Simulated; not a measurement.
The system is TiAu.

```
Au Ti
1.0
     4.61507    0.00000    0.00000
     0.00000    2.95519    0.00000
     0.00000    0.00000    4.94751
Au Ti
2 2
Direct
  0.75000 0.50000 0.67589
  0.25000 0.50000 0.32411
  0.75000 0.00000 0.17981
  0.25000 0.00000 0.82019
```

The cell is a database's computed one.

Base run:

```yaml
Program: an electronic-structure code
Functional: PBEsol
Potentials_or_basis: all-electron LAPW, relativistic spinors
Cutoff: 229 eV (chosen from the basis error)
Basis_error_allowed: 0.002 eV/atom
k_mesh: 4 × 7 × 4
Occupations: fermi-dirac, width 0.05 eV
Spin: spin-orbit coupling, no magnetisation
```

Its results: pressure -6.7 GPa; largest force 0.367 eV/Å.

Task: The run is repeated on the same cell with these changes: potentials or basis from all-electron LAPW, relativistic spinors to all-electron LAPW, scalar-relativistic; spin from spin-orbit coupling, no magnetisation to no spin polarisation. What comes out?

Result: Pressure -5.7 GPa; largest force 0.346 eV/Å.

Caveats: the k mesh is thin for a metal, which can move the energy by tens of meV per atom.

Wall times with 4 atoms in the input: PBEsol band structure, 41 s; PBEsol band structure with spin-orbit coupling, 7.6 min. They ran on 2 threads of Arm Neoverse V2. This isn't a like-for-like benchmark. The hosts were shared, so the times are rough. The program was a development build.
